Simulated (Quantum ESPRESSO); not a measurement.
# BaO2 (I4/mmm) in Quantum ESPRESSO: notebook

The runs below take BaO2 through band structure, with PBEsol, LDA.

All numbers are computed with Quantum ESPRESSO 7.5; they aren't measurements. Logs are shortened: lines on timing, memory, paths and dates and some standing lists are left out, and cuts for length are marked.

## Step 1: Starting point

The structure is tetragonal, space group I4/mmm (No. 139). Conventional cell: a = 3.802 Å, b = 3.802 Å, c = 6.779 Å, α = 90.00°, β = 90.00°, γ = 90.00°. Ba (site symmetry 4/mmm) has 10 O at 2.65 to 2.79 Å as nearest neighbours. Around O (site symmetry 4mm) lie 1 O at 1.48 Å.

## Step 2: Band structure, PBEsol

Contents of pw.in:

```
&CONTROL
  calculation = 'scf'
  prefix = 'pwscf'
  outdir = './tmp'
  pseudo_dir = './pseudo'
  tprnfor = .true.
  tstress = .true.
  disk_io = 'low'
/
&SYSTEM
  ibrav = 0
  celldm(1) = 8
  nat = 3
  ntyp = 2
  ecutwfc = 45
  ecutrho = 360
  nbnd = 18
  occupations = 'smearing'
  smearing = 'fd'
  degauss = 0.00367493
/
&ELECTRONS
  conv_thr = 6d-10
  electron_maxstep = 120
  mixing_beta = 0.5
/
ATOMIC_SPECIES
Ba   137.3270 ba_pbesol_v1.uspp.F.UPF
O     15.9990 o_pbesol_v1.2.uspp.F.UPF
CELL_PARAMETERS alat
 -0.4489989272111   0.4489989272111   0.8006060942743
  0.4489989272111  -0.4489989272111   0.8006060942743
  0.4489989272111   0.4489989272111  -0.8006060942743
ATOMIC_POSITIONS crystal
Ba     0.0000000000    0.0000000000    0.0000000000
O      0.6093000000    0.6093000000    0.0000000000
O      0.3907000000    0.3907000000    0.0000000000
K_POINTS automatic
10 10 10 0 0 0
```

Contents of bands.in:

```
&CONTROL
  calculation = 'bands'
  prefix = 'pwscf'
  outdir = './tmp'
  pseudo_dir = './pseudo'
  disk_io = 'low'
  verbosity = 'high'
/
&SYSTEM
  ibrav = 0
  celldm(1) = 8
  nat = 3
  ntyp = 2
  ecutwfc = 45
  ecutrho = 360
  nbnd = 18
  occupations = 'smearing'
  smearing = 'fd'
  degauss = 0.00367493
/
&ELECTRONS
  conv_thr = 1d-08
  electron_maxstep = 120
  mixing_beta = 0.5
  diago_full_acc = .true.
  startingwfc = 'random'
/
ATOMIC_SPECIES
Ba   137.3270 ba_pbesol_v1.uspp.F.UPF
O     15.9990 o_pbesol_v1.2.uspp.F.UPF
CELL_PARAMETERS alat
 -0.4489989272111   0.4489989272111   0.8006060942743
  0.4489989272111  -0.4489989272111   0.8006060942743
  0.4489989272111   0.4489989272111  -0.8006060942743
ATOMIC_POSITIONS crystal
Ba     0.0000000000    0.0000000000    0.0000000000
O      0.6093000000    0.6093000000    0.0000000000
O      0.3907000000    0.3907000000    0.0000000000
K_POINTS crystal
60
 0.0000000000  0.0000000000  0.0000000000 1
 0.0000000000  0.0000000000  0.0625000000 1
 0.0000000000  0.0000000000  0.1250000000 1
 0.0000000000  0.0000000000  0.1875000000 1
 0.0000000000  0.0000000000  0.2500000000 1
 0.0000000000  0.0000000000  0.3125000000 1
 0.0000000000  0.0000000000  0.3750000000 1
 0.0000000000  0.0000000000  0.4375000000 1
 0.0000000000  0.0000000000  0.5000000000 1
-0.0786308249  0.0786308249  0.5000000000 1
-0.1572616499  0.1572616499  0.5000000000 1
-0.2143847082  0.2143847082  0.4428769416 1
-0.2715077666  0.2715077666  0.3857538833 1
-0.3286308249  0.3286308249  0.3286308249 1
-0.2875519718  0.2875519718  0.2875519718 1
-0.2464731187  0.2464731187  0.2464731187 1
-0.2053942656  0.2053942656  0.2053942656 1
-0.1643154125  0.1643154125  0.1643154125 1
-0.1232365594  0.1232365594  0.1232365594 1
-0.0821577062  0.0821577062  0.0821577062 1
-0.0410788531  0.0410788531  0.0410788531 1
 0.0000000000  0.0000000000  0.0000000000 1
 0.0714285714  0.0714285714 -0.0714285714 1
 0.1428571429  0.1428571429 -0.1428571429 1
 0.2142857143  0.2142857143 -0.2142857143 1
 0.2857142857  0.2857142857 -0.2857142857 1
 0.3571428571  0.3571428571 -0.3571428571 1
 0.4285714286  0.4285714286 -0.4285714286 1
 0.5000000000  0.5000000000 -0.5000000000 1
 0.4571577062  0.5428422938 -0.4571577062 1
 0.4143154125  0.5856845875 -0.4143154125 1
 0.3714731187  0.6285268813 -0.3714731187 1
 0.3286308249  0.6713691751 -0.3286308249 1
 0.2464731187  0.6285268813 -0.2464731187 1
 0.1643154125  0.5856845875 -0.1643154125 1
 0.0821577062  0.5428422938 -0.0821577062 1
 0.0000000000  0.5000000000  0.0000000000 1
 0.0416666667  0.4583333333  0.0416666667 1
 0.0833333333  0.4166666667  0.0833333333 1
 0.1250000000  0.3750000000  0.1250000000 1
 0.1666666667  0.3333333333  0.1666666667 1
 0.2083333333  0.2916666667  0.2083333333 1
 0.2500000000  0.2500000000  0.2500000000 1
 0.3000000000  0.3000000000  0.1685476700 1
 0.3500000000  0.3500000000  0.0870953400 1
 0.4000000000  0.4000000000  0.0056430101 1
 0.4500000000  0.4500000000 -0.0758093199 1
 0.5000000000  0.5000000000 -0.1572616499 1
 0.5000000000  0.5000000000 -0.2062242713 1
 0.5000000000  0.5000000000 -0.2551868928 1
 0.5000000000  0.5000000000 -0.3041495142 1
 0.5000000000  0.5000000000 -0.3531121357 1
 0.5000000000  0.5000000000 -0.4020747571 1
 0.5000000000  0.5000000000 -0.4510373786 1
 0.5000000000  0.5000000000 -0.5000000000 1
 0.0000000000  0.0000000000  0.5000000000 1
 0.0625000000  0.0625000000  0.4375000000 1
 0.1250000000  0.1250000000  0.3750000000 1
 0.1875000000  0.1875000000  0.3125000000 1
 0.2500000000  0.2500000000  0.2500000000 1
```

Potentials or basis: GBRV 1.5 PBEsol.

On the command line:

```bash
$ OMP_NUM_THREADS=1 mpirun -n 2 pw.x -nk 2 -in pw.in > pw.out
$ OMP_NUM_THREADS=1 mpirun -n 2 pw.x -nk 2 -in bands.in > bands.out
```

pw.out:

```text
This program is part of the open-source Quantum ESPRESSO suite
     for quantum simulation of materials; please cite
[... 13 lines left out ...]
     --------------------
     sticks:   dense  smooth     PW     G-vecs:    dense   smooth      PW
     Sum        1861     935    337                38163    13519    2905

     Using Slab Decomposition

     bravais-lattice index     =            0
     lattice parameter (alat)  =       8.0000  a.u.
     unit-cell volume          =     330.5517 (a.u.)^3
     number of atoms/cell      =            3
     number of atomic types    =            2
     number of electrons       =        22.00
     number of Kohn-Sham states=           18
     kinetic-energy cutoff     =      45.0000  Ry
     charge density cutoff     =     360.0000  Ry
     scf convergence threshold =      6.0E-10
     mixing beta               =       0.5000
     number of iterations used =            8  plain     mixing
     Exchange-correlation= SLA  PW   PSX  PSC
                           (   1   4  10   8   0   0   0)

     celldm(1)=   8.000000  celldm(2)=   0.000000  celldm(3)=   0.000000
     celldm(4)=   0.000000  celldm(5)=   0.000000  celldm(6)=   0.000000

     crystal axes: (cart. coord. in units of alat)
               a(1) = (  -0.448999   0.448999   0.800606 )
               a(2) = (   0.448999  -0.448999   0.800606 )
               a(3) = (   0.448999   0.448999  -0.800606 )

     reciprocal axes: (cart. coord. in units 2 pi/alat)
               b(1) = (  0.000000  1.113588  0.624527 )
               b(2) = (  1.113588  0.000000  0.624527 )
               b(3) = (  1.113588  1.113588  0.000000 )

     PseudoPot. # 1 for Ba read from file:
     ba_pbesol_v1.uspp.F.UPF
     Pseudo is Ultrasoft + core correction, Zval = 10.0
     Generated by new atomic code, or converted to UPF format
     Using radial grid of  907 points,  7 beta functions with:
                l(1) =   0
                l(2) =   0
                l(3) =   1
                l(4) =   1
                l(5) =   2
                l(6) =   2
                l(7) =   3
     Q(r) pseudized with  6 coefficients,  rinner =    1.700   1.700   1.700
                                                       1.700   1.700   1.700
                                                       1.700

     PseudoPot. # 2 for O  read from file:
     o_pbesol_v1.2.uspp.F.UPF
     Pseudo is Ultrasoft + core correction, Zval =  6.0
     Generated by new atomic code, or converted to UPF format
     Using radial grid of  737 points,  5 beta functions with:
                l(1) =   0
                l(2) =   0
                l(3) =   1
                l(4) =   1
                l(5) =   2
     Q(r) pseudized with  8 coefficients,  rinner =    0.900   0.900   0.900
                                                       0.900   0.900

     atomic species   valence    mass     pseudopotential
     Ba               10.00   137.32700     Ba( 1.00)
     O                 6.00    15.99900     O ( 1.00)

     16 Sym. Ops., with inversion, found

   Cartesian axes

     site n.     atom                  positions (alat units)
         1        Ba     tau(   1) = (   0.0000000   0.0000000   0.0000000  )
         2        O      tau(   2) = (  -0.0000000  -0.0000000   0.9756186  )
         3        O      tau(   3) = (   0.0000000   0.0000000   0.6255936  )

     number of k points=   102  Fermi-Dirac smearing, width (Ry)=  0.0037

     Number of k-points >= 100: set verbosity='high' to print them.

     Dense  grid:    38163 G-vectors     FFT dimensions: (  50,  50,  50)

     Smooth grid:    13519 G-vectors     FFT dimensions: (  36,  36,  36)

     Check: negative core charge=   -0.000001

     Initial potential from superposition of free atoms

     starting charge      21.9862, renormalised to      22.0000

     negative rho (up, down):  9.570E-02 0.000E+00
     Starting wfcs are   21 randomized atomic wfcs

     Self-consistent Calculation

     iteration #  1     ecut=    45.00 Ry     beta= 0.50
     Davidson diagonalization with overlap
     ethr =  1.00E-02,  avg # of iterations =  3.7

     negative rho (up, down):  9.217E-02 0.000E+00

     total energy              =    -134.67048744 Ry
     estimated scf accuracy    <       0.34342298 Ry

     iteration #  2     ecut=    45.00 Ry     beta= 0.50
     Davidson diagonalization with overlap
     ethr =  1.56E-03,  avg # of iterations =  2.5

     negative rho (up, down):  9.029E-02 0.000E+00

     total energy              =    -134.74657382 Ry
     estimated scf accuracy    <       0.08458161 Ry

     iteration #  3     ecut=    45.00 Ry     beta= 0.50
     Davidson diagonalization with overlap
     ethr =  3.84E-04,  avg # of iterations =  2.5

     negative rho (up, down):  8.812E-02 0.000E+00

     total energy              =    -134.76191264 Ry
     estimated scf accuracy    <       0.00699773 Ry

     iteration #  4     ecut=    45.00 Ry     beta= 0.50
     Davidson diagonalization with overlap
     ethr =  3.18E-05,  avg # of iterations =  6.1

     negative rho (up, down):  8.751E-02 0.000E+00

     total energy              =    -134.76241153 Ry
     estimated scf accuracy    <       0.00017727 Ry

     iteration #  5     ecut=    45.00 Ry     beta= 0.50
     Davidson diagonalization with overlap
     ethr =  8.06E-07,  avg # of iterations =  4.4

     negative rho (up, down):  8.727E-02 0.000E+00

     total energy              =    -134.76243520 Ry
     estimated scf accuracy    <       0.00000808 Ry

     iteration #  6     ecut=    45.00 Ry     beta= 0.50
     Davidson diagonalization with overlap
     ethr =  3.67E-08,  avg # of iterations =  2.0

     negative rho (up, down):  8.722E-02 0.000E+00

     total energy              =    -134.76243678 Ry
     estimated scf accuracy    <       0.00000077 Ry

     iteration #  7     ecut=    45.00 Ry     beta= 0.50
     Davidson diagonalization with overlap
     ethr =  3.50E-09,  avg # of iterations =  2.0

     negative rho (up, down):  8.721E-02 0.000E+00

     total energy              =    -134.76243695 Ry
     estimated scf accuracy    <       0.00000002 Ry

     iteration #  8     ecut=    45.00 Ry     beta= 0.50
     Davidson diagonalization with overlap
     ethr =  1.11E-10,  avg # of iterations =  2.0

     negative rho (up, down):  8.721E-02 0.000E+00

     total energy              =    -134.76243695 Ry
     estimated scf accuracy    <          7.2E-10 Ry

     iteration #  9     ecut=    45.00 Ry     beta= 0.50
     Davidson diagonalization with overlap
     ethr =  3.28E-12,  avg # of iterations =  2.0

     negative rho (up, down):  8.721E-02 0.000E+00

     End of self-consistent calculation

     Number of k-points >= 100: set verbosity='high' to print the bands.

     the Fermi energy is     9.8437 ev

!    total energy              =    -134.76243696 Ry
     estimated scf accuracy    <          6.8E-11 Ry
     smearing contrib. (-TS)   =      -0.00000000 Ry
     internal energy E=F+TS    =    -134.76243696 Ry

     The total energy is F=E-TS. E is the sum of the following terms:
     one-electron contribution =     -23.07887750 Ry
     hartree contribution      =      25.07042604 Ry
     xc contribution           =     -42.03972314 Ry
     ewald contribution        =     -94.71426235 Ry

     convergence has been achieved in   9 iterations

     negative rho (up, down):  8.721E-02 0.000E+00

     Forces acting on atoms (cartesian axes, Ry/au):

     atom    1 type  1   force =    -0.00000000   -0.00000000    0.00000000
     atom    2 type  2   force =    -0.00000000    0.00000000   -0.00338539
     atom    3 type  2   force =    -0.00000000   -0.00000000    0.00338539

     Total force =     0.004788     Total SCF correction =     0.000019

     Computing stress (Cartesian axis) and pressure

     negative rho (up, down):  8.721E-02 0.000E+00
          total   stress  (Ry/bohr**3)                   (kbar)     P=       -3.10
  -0.00003055   0.00000000   0.00000000           -4.49        0.00        0.00
   0.00000000  -0.00003055   0.00000000            0.00       -4.49        0.00
   0.00000000   0.00000000  -0.00000208            0.00        0.00       -0.31

=------------------------------------------------------------------------------=
   JOB DONE.
=------------------------------------------------------------------------------=
```

Run time: 54 s. Hardware: 2 MPI ranks of Intel Xeon Platinum 8375C at 2.90GHz (Ice Lake), shared host; peak memory 0.44 GiB.

Results:

- Free energy: -1833.5364 eV
- Pressure: -0.3 GPa
- Largest force: 0.087 eV/Å
- Band gap on the k mesh: 2.09 eV, direct
- Band gap along the path: 2.09 eV, direct

Forces in eV/Å, atoms in the order of the input:
```
Ba   0.000  0.000  0.000
O    0.000  0.000 -0.087
O    0.000  0.000  0.087
```

Levels at the corners of the path, in eV from the valence-band top:
```tsv
point	band 9	band 10	band 11	band 12	band 13	band 14
Γ	-3.54	-1.19	-1.19	3.28	4.55	5.08
X	-3.15	-2.33	-0.25	4.78	6.35	6.59
Y	-3.31	-1.60	-0.19	4.65	5.96	6.47
S	-4.36	-0.31	-0.20	4.41	4.45	5.58
Γ	-3.54	-1.19	-1.19	3.28	4.55	5.08
Z	-3.51	0.00	0.00	2.09	4.29	5.89
S1	-4.36	-0.31	-0.20	4.41	4.45	5.58
N	-4.65	-0.49	-0.38	3.09	4.96	6.01
P	-3.27	-1.22	-1.22	3.47	6.44	6.44
Y1	-3.31	-1.60	-0.19	4.65	5.96	6.47
Z	-3.51	0.00	0.00	2.09	4.29	5.89
X	-3.15	-2.33	-0.25	4.78	6.35	6.59
P	-3.27	-1.22	-1.22	3.47	6.44	6.44
```

Caveat: spin-orbit coupling is left out, which moves the levels of the heavy elements. A hybrid or GW would open this gap; PBEsol tends to underestimate it.

## Step 3: Band structure, LDA

pw.in, as its differences from that of step 2:

```diff
@@ -27,4 +27,4 @@
 ATOMIC_SPECIES
-Ba   137.3270 ba_pbesol_v1.uspp.F.UPF
-O     15.9990 o_pbesol_v1.2.uspp.F.UPF
+Ba   137.3270 ba_lda_v1.uspp.F.UPF
+O     15.9990 o_lda_v1.2.uspp.F.UPF
 CELL_PARAMETERS alat
```

bands.in, as its differences from that of step 2:

```diff
@@ -28,4 +28,4 @@
 ATOMIC_SPECIES
-Ba   137.3270 ba_pbesol_v1.uspp.F.UPF
-O     15.9990 o_pbesol_v1.2.uspp.F.UPF
+Ba   137.3270 ba_lda_v1.uspp.F.UPF
+O     15.9990 o_lda_v1.2.uspp.F.UPF
 CELL_PARAMETERS alat
```

Potentials or basis: GBRV 1.5 LDA.

On the command line:

```bash
$ OMP_NUM_THREADS=1 mpirun -n 2 pw.x -nk 2 -in pw.in > pw.out
$ OMP_NUM_THREADS=1 mpirun -n 2 pw.x -nk 2 -in bands.in > bands.out
```

It took 50 s on 2 MPI ranks of Intel Xeon Platinum 8375C at 2.90GHz (Ice Lake), shared host; peak memory 0.44 GiB.

Results (log left out):

```
Free energy             : -1837.5916 eV
Pressure                : -3.6 GPa
Largest force           : 0.324 eV/Å
Band gap on the k mesh  : 2.03 eV, direct
Band gap along the path : 2.04 eV, direct
```

Forces on the atoms (eV/Å):
```
Ba   0.000  0.000  0.000
O    0.000  0.000 -0.324
O    0.000  0.000  0.324
```

Stress tensor (GPa, compression positive):
```
-3.25  0.00  0.00
 0.00 -3.25  0.00
 0.00  0.00 -4.30
```

Levels at the corners of the path, in eV from the valence-band top:
```tsv
point	band 7	band 8	band 9	band 10	band 11	band 12	band 13	band 14	band 15	band 16
Γ	-6.39	-3.53	-3.53	-1.20	-1.20	3.23	4.48	5.03	7.26	7.32
X	-5.78	-3.20	-3.14	-2.35	-0.25	4.73	6.33	6.62	7.77	8.05
Y	-5.70	-4.06	-3.29	-1.61	-0.19	4.61	5.94	6.44	7.44	8.11
S	-5.61	-4.48	-4.35	-0.31	-0.21	4.37	4.41	5.56	7.59	7.73
Γ	-6.39	-3.53	-3.53	-1.20	-1.20	3.23	4.48	5.03	7.26	7.32
Z	-5.38	-3.50	-3.50	0.00	0.00	2.04	4.25	5.85	7.95	8.08
S1	-5.61	-4.48	-4.35	-0.31	-0.21	4.37	4.41	5.56	7.59	7.73
N	-4.93	-4.82	-4.66	-0.49	-0.38	3.07	4.93	5.99	7.25	8.05
P	-4.90	-3.26	-3.26	-1.23	-1.23	3.44	6.42	6.42	6.64	9.25
Y1	-5.70	-4.06	-3.29	-1.61	-0.19	4.61	5.94	6.44	7.44	8.11
Z	-5.38	-3.50	-3.50	0.00	0.00	2.04	4.25	5.85	7.95	8.08
X	-5.78	-3.20	-3.14	-2.35	-0.25	4.73	6.33	6.62	7.77	8.05
P	-4.90	-3.26	-3.26	-1.23	-1.23	3.44	6.42	6.42	6.64	9.25
```

Caveat: some levels on the path didn't converge; spin-orbit coupling is left out, which moves the levels of the heavy elements. LDA gaps usually lie below the measured ones, often by a third to a half.

## Step 4: The reference run

An earlier run on the cell as given: functional PBEsol; potentials or basis GBRV 1.5 PBEsol; cutoff 612 eV; density cutoff 4898 eV; k mesh 10 × 10 × 10; occupations fermi-dirac, width 0.05 eV; no spin polarisation.

- Pressure: -0.3 GPa
- Largest force: 0.087 eV/Å
- Band gap on the k mesh: 2.09 eV, direct

## Step 5: Overview

| task | level | potentials or basis | form of the LDA correlation | gap on the mesh (eV) | pressure (GPa) | largest force (eV/Å) |
| --- | --- | --- | --- | --- | --- | --- |
| band structure | PBEsol | GBRV 1.5 PBEsol | - | 2.09 | -0.3 | 0.09 |
| band structure | LDA | GBRV 1.5 LDA | PZ81 | 2.03 | -3.6 | 0.32 |
| single point | PBEsol | GBRV 1.5 PBEsol | - | 2.09 | -0.3 | 0.09 |

Alike in all rows: no spin polarisation; cell as given; k mesh 10 × 10 × 10; cutoff (eV) 612; smearing fermi-dirac 0.05 eV.

Caveats: spin-orbit coupling is left out, which moves the levels of the heavy elements; some levels on the path didn't converge (some runs).

Absolute energies hang on the potentials; compare differences alone.
